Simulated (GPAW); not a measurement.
HfN:

```xyz
2
Lattice="0.0000 2.2560 2.2560 2.2560 0.0000 2.2560 2.2560 2.2560 0.0000" Properties=species:S:1:pos:R:3 pbc="T T T"
Hf    0.0000    0.0000    0.0000
N     2.2560    2.2560    2.2560
```

| Property | Result |
| --- | --- |
| Program | GPAW 26.7.0 |
| Task | relaxation of cell and atoms |
| Functional | RPBE |
| Dispersion | D3(BJ) |
| Potentials or basis | the program's PAW data sets (release 1.2.1) made for this functional |
| Cutoff | 800 eV |
| Basis | pw |
| k mesh | 10 × 10 × 10 |
| Occupations | fermi-dirac, width 0.05 eV |
| Spin | no spin polarisation |

At the start: pressure -23.2 GPa; volume 11.48 Å³/atom.

Task: Where does the relaxation end?

Result: Over 4 steps the energy falls by 62.0 meV/atom and the volume is 10.64 Å³/atom (-7.3 %); space group Fm-3m (No. 225, to 0.05 Å).

Step by step:
| step | energy change (eV) | largest force (eV/Å) | pressure (GPa) | volume (Å³) |
| --- | --- | --- | --- | --- |
| 1 | 0.0000 | 0.0000 | -23.21 | 22.96 |
| 2 | -0.0896 | 0.0000 | -13.28 | 22.16 |
| 3 | -0.1233 | 0.0000 | 1.29 | 21.21 |
| 4 | -0.1239 | 0.0000 | -0.06 | 21.29 |

Final structure:
```
Hf N
1.0
     0.00000    2.19969    2.19969
     2.19969    0.00000    2.19969
     2.19969    2.19969    0.00000
Hf N
1 1
Direct
  0.00000 0.00000 0.00000
  0.50000 0.50000 0.50000
```

Caveat: the real-space grid changes only in steps as the cell moves; pairwise dispersion overbinds metals, which lowers pressure and volume.

Timing: the RPBE+D3(BJ) cell relaxation behind this (2 atoms in its input) took 83 s of wall time on one thread of Arm Neoverse V1. The host was shared, so the time is rough.
